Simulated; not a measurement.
MoW under changes of volume

One of the cells (15.831 Å³/atom); the others are scaled copies at fixed shape and fractional positions:

```xyz
2
Lattice="1.5793 -2.2343 0.0000 1.5793 2.2343 0.0000 0.0000 0.0000 4.4866" Properties=species:S:1:pos:R:3 pbc="T T T"
W     1.5793    0.0000    2.2433
Mo    0.0000    0.0000    0.0000
```

The cell comes from a database or a generator and needn't be the stable form of this composition.

| Quantity | Value |
| --- | --- |
| Program | unnamed code |
| Functional | HSE06 |
| Potentials or basis | built-in PAW |
| Cutoff | 420 eV (not typed: the program's choice for these potentials) |
| k mesh | 6 × 6 × 4 |
| Occupations | fermi-dirac, width 0.05 eV |
| Spin | no spin polarisation |

```csv
volume (Å³/atom),energy over the lowest point (meV/atom),pressure (GPa)
14.881,31.98,15.6
15.198,8.77,8.0
15.515,0.00,1.1
15.831,4.20,-5.1
16.148,?,?
16.465,46.20,-15.6
16.781,81.62,-20.1
```

Task: What does the run at 16.148 Å³/atom give?

Result: Energy over the lowest point 20.03 meV/atom; pressure -10.7 GPa.

Worked out: A Birch-Murnaghan fit of order 3 (a polynomial in V^(-2/3)) to the other rows has its minimum at 15.57 Å³/atom with B0 = V·E''(V) = 316 GPa and B' = 4.4 at fixed shape and positions, which overstates the stiffness. It gives 19.99 meV/atom at 16.148 Å³/atom, against the run's 20.03, and -dE/dV = -10.7 GPa, against -10.7.

Energies are extrapolated to zero smearing.

Caveats: all runs use coarse meshes; the PAW data sets come from PBE, with cores solved anew for the run's functional, which leaves a small shift of forces and pressure; the thresholds are loose for stress.

Timing: 7 timed runs behind this (HSE06 single point; inputs of 2 atoms) took 15 to 22 s of wall time each (median 18 s), on one NVIDIA H100 GPU, with 2 threads of AMD EPYC 7R13 (Zen 3). The hosts were shared, so the times are rough. The program was a development build.
